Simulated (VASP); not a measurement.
TlF:

```
CELL_PARAMETERS angstrom
0.00000 2.77412 2.77412
2.77412 0.00000 2.77412
2.77412 2.77412 0.00000
ATOMIC_POSITIONS crystal
Tl 0.00000 0.00000 0.00000
F 0.50000 0.50000 0.50000
```

The cell comes from a database or a generator and needn't be the stable form of this composition.

| Item | Value |
| --- | --- |
| Program | VASP 6.6.1 |
| Task | relaxation of cell and atoms |
| Functional | LDA |
| Potentials or basis | VASP PAW LDA potentials, release 64 (Tl_d, F) |
| Cutoff | 600 eV |
| k mesh | 8 × 8 × 8 |
| Occupations | gaussian, width 0.02 eV |
| Spin | no spin polarisation |

At the start: pressure -3.2 GPa; volume 21.35 Å³/atom.

How do energy, volume and symmetry change on relaxing?

Over 3 steps the energy falls by 17.3 meV/atom and the volume is 19.74 Å³/atom (-7.5 %); space group Fm-3m (No. 225, to 0.05 Å).

Step by step:
| step | energy change (eV) | largest force (eV/Å) | pressure (GPa) | volume (Å³) |
| --- | --- | --- | --- | --- |
| 1 | 0.0000 | 0.0000 | -3.17 | 42.70 |
| 2 | -0.0330 | 0.0000 | -0.80 | 40.14 |
| 3 | -0.0347 | 0.0000 | -0.03 | 39.49 |

Final structure:
```
Tl F
1.0
     0.00000    2.70280    2.70280
     2.70280    0.00000    2.70280
     2.70280    2.70280    0.00000
Tl F
1 1
Direct
  0.00000 0.00000 0.00000
  0.50000 0.50000 0.50000
```

Time and hardware: the LDA cell relaxation behind this (2 atoms in its input) took 32 s on one MPI rank of Intel Xeon Platinum 8488C (Sapphire Rapids). The command was `mpirun -np 1 vasp_std > vasp.out`. The host was shared, so the time is rough.
